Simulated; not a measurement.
**ThB6: settings compared**

The command:

```bash
dft run input.yaml --threads 1 --pin off --max-ram 2560MiB --backend cpu --events-out ev --progress --plain --runs-dir out
```

The input file (plane waves):

```yaml
crystal:
  lattice:
    - [4.06977, 0.0, 0.0]
    - [0.0, 4.06977, 0.0]
    - [0.0, 0.0, 4.06977]
  atoms:
    - { symbol: B, position: [0.197, 0.5, 0.5] }
    - { symbol: B, position: [0.5, 0.197, 0.5] }
    - { symbol: B, position: [0.803, 0.5, 0.5] }
    - { symbol: B, position: [0.5, 0.803, 0.5] }
    - { symbol: B, position: [0.5, 0.5, 0.197] }
    - { symbol: B, position: [0.5, 0.5, 0.803] }
    - { symbol: Th, position: [0.0, 0.0, 0.0] }
  symmetry: { tolerance: 0.0003 }
kpoints:
  mp_grid: { grid: [5, 5, 5], shift: [0, 0, 0] }
magnetization:
  spin_polarized: false
scf:
  occupations: { method: fermi_dirac }
hamiltonian:
  pseudopotentials: { kind: paw }
  xc: pbe
basis:
  ecutwfc: 420
output:
  forces: true
  stress: true
  eigenvalues: true
```

Origin of the cell: a database entry, scaled a little.

The smearing width isn't typed, so it takes its default of 0.1 eV.

Output of this run (shortened):

```
SCF iter   1: F=—  HF=-14172.528893 eV  Δρ=2.34e-3  dr2=2.88e-3
SCF iter   2: F=—  HF=-14172.528457 eV  Δρ=1.16e-3  dr2=5.39e-4
SCF iter   3: F=—  HF=-14172.528568 eV  Δρ=1.97e-4  dr2=1.04e-5
SCF iter   4: F=—  HF=-14172.528587 eV  Δρ=2.05e-5  dr2=1.66e-7
SCF iter   5: F=-14172.528587 eV  HF=-14172.528587 eV  Δρ=5.99e-6  dr2=1.48e-8
SCF iter   6: F=-14172.528587 eV  HF=-14172.528587 eV  Δρ=6.20e-7  dr2=1.26e-10
SCF 1 converged in 6 iterations: F = -14172.528587 eV  dr2 = 1.26e-10
SCF converged after 6 iterations
Free energy (F): -14172.528587 eV
Harris-Foulkes:  -14172.528587 eV  (|F-HF|=9.46e-11)
Internal energy: -14172.470650 eV  (E = F + TS)
E sigma→0 (E₀):  -14172.499619 eV
Entropy (-TS):   -0.057937 eV (-8.277 meV/atom)
Fermi energy:    14.742957 eV
--- Per-component energies (eV) ---
  E_band       = 100.175533
  E_kinetic    = 537.116213
  E_local      = -385.288961  (includes V_loc(G=0)·N_el)
  E_nonlocal   = 231.374505
  E_hartree    = 98.070399
  E_xc         = -586.869835
  E_vxc        = -413.332953  (∫ρ·V_xc dr)
  E_paw        = -12523.238962  (= ΣΔE_a)
  E_vpaw       = -65.834014  (= ΣTr[D̂ρ^β])
  E_aug_tail   = -0.000022  (compensation charges beyond the density's cutoff)
  E_ewald      = -1543.633988
  E_smearing   = -0.057937  (= −TS)
  Σ components = -14172.528587   (vs F -14172.528587, Δ=0.00e0)
--- Forces (eV/Å), atoms counted from 1 ---
  atom   1  B      0.068867     0.000000     0.000000
  atom   2  B     -0.000000     0.068867     0.000000
  atom   3  B     -0.068867    -0.000000     0.000000
  atom   4  B      0.000000    -0.068867     0.000000
  atom   5  B      0.000000     0.000000     0.068867
  atom   6  B     -0.000000    -0.000000    -0.068867
  atom   7  Th    -0.000000    -0.000000    -0.000000
  max |Σ_I F_I| component: 1.16e-17 eV/Å
--- Stress (GPa, compression-positive) ---
        6.242935       0.000000       0.000000
        0.000000       6.242935       0.000000
        0.000000       0.000000       6.242935
  P = ⅓ Tr σ = 6.2429 GPa (62.429 kbar)
```

The same input was run again with these changes:

1. `scf.occupations.method` fermi_dirac → tetrahedron_uncorrected; `basis.xc_grid` default → 1
2. `scf.mixing.preconditioner` default → ldos; `kpoints.mp_grid.grid` [5, 5, 5] → [2, 2, 2]
3. `basis.ecutrho_ratio` default → 12
4. `kpoints.mp_grid.kspacing` default → 0.3; `scf.max_iter` default → 75

```json
{"run": "base", "end": "converged", "SCF iterations": "6", "P (GPa)": "6.24", "max force component (eV/Å)": "0.069", "moment (μB)": "–", "ΔE(σ→0) (meV/atom)": "0"}
{"run": "1", "end": "converged", "SCF iterations": "6", "P (GPa)": "6.66", "max force component (eV/Å)": "0.019", "moment (μB)": "–", "ΔE(σ→0) (meV/atom)": "29.48"}
{"run": "2", "end": "converged", "SCF iterations": "7", "P (GPa)": "5.76", "max force component (eV/Å)": "0.210", "moment (μB)": "–", "ΔE(σ→0) (meV/atom)": "106.59"}
{"run": "3", "end": "converged", "SCF iterations": "6", "P (GPa)": "6.24", "max force component (eV/Å)": "0.069", "moment (μB)": "–", "ΔE(σ→0) (meV/atom)": "0.00"}
{"run": "4", "end": "input refused", "SCF iterations": "0", "P (GPa)": "–", "max force component (eV/Å)": "–", "moment (μB)": "–", "ΔE(σ→0) (meV/atom)": "–"}
```

Energies are compared only where functional, datasets, charge and starting cell are the same.

Not properties of the system: run 2 (too coarse or loose: `kpoints.mp_grid.grid` = [2, 2, 2]).

Caveats of the base run: no spin-orbit coupling, though heavy elements are present; the k mesh is coarse if the cell is a metal.

The base run ran for 1.1 s on 1 thread of Arm Neoverse V2 (shared host), peak memory 0.31 GiB, from the program's own first density.
